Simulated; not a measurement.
BW2:

```
W B
1.0
    -2.78400    2.78400    2.37200
     2.78400   -2.78400    2.37200
     2.78400    2.78400   -2.37200
W B
4 2
Direct
  0.83080 0.66920 0.50000
  0.33080 0.83080 0.16160
  0.16920 0.33080 0.50000
  0.66920 0.16920 0.83840
  0.75000 0.75000 0.00000
  0.25000 0.25000 0.00000
```

- Program: an electronic-structure code
- Task: relaxation of cell and atoms
- Functional: PBEsol
- Dispersion: D4
- Potentials or basis: built-in PAW
- Cutoff: 420 eV (not typed: the program's choice for these potentials)
- k mesh: 7 × 7 × 7
- Occupations: fermi-dirac, width 0.05 eV
- Spin: no spin polarisation

At the start: volume 12.26 Å³/atom.

Question: Where does the relaxation end?

Answer: It ends after 4 steps and the volume is 11.99 Å³/atom (-2.2 %); space group I4/mcm (No. 140, to 0.05 Å).

The path:
```csv
step,energy change (eV),largest force (eV/Å),volume (Å³)
1,0.0000,0.1164,73.54
2,-0.0431,0.0001,72.00
3,-0.0433,0.0036,71.91
4,-0.0423,0.0036,71.91
```

Final structure:
```cif
data_structure
_symmetry_space_group_name_H-M 'P 1'
_symmetry_Int_Tables_number 1
_cell_length_a 4.5606
_cell_length_b 4.5606
_cell_length_c 4.5606
_cell_angle_alpha 105.587
_cell_angle_beta 105.587
_cell_angle_gamma 117.555
_cell_volume 71.91
loop_
_atom_site_label
_atom_site_type_symbol
_atom_site_fract_x
_atom_site_fract_y
_atom_site_fract_z
_atom_site_occupancy
W1 W 0.83031 0.66969 0.50000 1
W2 W 0.33031 0.83031 0.16062 1
W3 W 0.16969 0.33031 0.50000 1
W4 W 0.66969 0.16969 0.83938 1
B1 B 0.75000 0.75000 0.00000 1
B2 B 0.25000 0.25000 0.00000 1
```

Caveat: the plane-wave basis is chosen anew once the cell has moved, so the energies of steps on either side of that aren't comparable; pairwise dispersion overbinds metals, which lowers pressure and volume; the PAW data sets come from PBE, with cores solved anew for the run's functional, which leaves a small shift of forces and pressure.

The PBEsol+D4 cell relaxation behind this (6 atoms in its input) needed 22 s of wall time on 2 threads of Arm Neoverse V1, with a peak memory of 0.41 GiB. Command: `dft run input.yaml --threads 2 --pin off --max-ram 5632MiB --backend cpu --events-out ev --progress --plain --runs-dir out`. The host was shared, and the program was a development build.
